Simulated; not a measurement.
The system is InP.

```
In P
1.0
     4.16811    0.00000    0.00000
    -2.08406    3.60969    0.00000
     0.00000    0.00000    6.83999
In P
2 2
Direct
  0.33333 0.66667 0.00020
  0.66667 0.33333 0.50020
  0.33333 0.66667 0.37480
  0.66667 0.33333 0.87480
```

Measurements of this composition are mostly on another form, of space group No. 216.

```yaml
Program: an electronic-structure code
Task: relaxation of cell and atoms
Functional: PBEsol
Dispersion: D3(BJ)
Potentials_or_basis: built-in PAW
Cutoff: "420 eV (not typed: the program's choice for these potentials)"
k_mesh: 7 × 7 × 4
Occupations: fermi-dirac, width 0.05 eV
Spin: no spin polarisation
```

At the start: volume 25.73 Å³/atom.

Q: Where does the relaxation end?

A: It ends after 5 steps and the volume is 24.67 Å³/atom (-4.1 %); space group P6_3mc (No. 186, to 0.05 Å).

Step by step:
| step | energy change (eV) | largest force (eV/Å) | volume (Å³) |
| --- | --- | --- | --- |
| 1 | 0.0000 | 0.0038 | 102.91 |
| 2 | -0.0360 | 0.0036 | 97.63 |
| 3 | -0.0383 | 0.0002 | 98.78 |
| 4 | -0.0384 | 0.0006 | 98.69 |
| 5 | -0.0375 | 0.0005 | 98.69 |

Final structure:
```xyz
4
Lattice="4.1098 0.0000 0.0000 -2.0549 3.5592 0.0000 0.0000 0.0000 6.7470" Properties=species:S:1:pos:R:3 pbc="T T T"
In    0.0000    2.3728    0.0020
In    2.0549    1.1864    3.3755
P     0.0000    2.3728    2.5282
P     2.0549    1.1864    5.9017
```

Caveat: the plane-wave basis is chosen anew once the cell has moved, so the energies of steps on either side of that aren't comparable; the PAW data sets come from PBE, with cores solved anew for the run's functional, which leaves a small shift of forces and pressure.

Timing: the PBEsol+D3(BJ) cell relaxation behind this (4 atoms in its input) took 31 s of wall time on 2 threads of AMD EPYC (Zen 3), with a peak memory of 0.39 GiB. Command: `dft run input.yaml --threads 2 --pin off --max-ram 5632MiB --backend cpu --events-out ev --progress --plain --runs-dir out`. The host was shared with other jobs. The program was a development build.
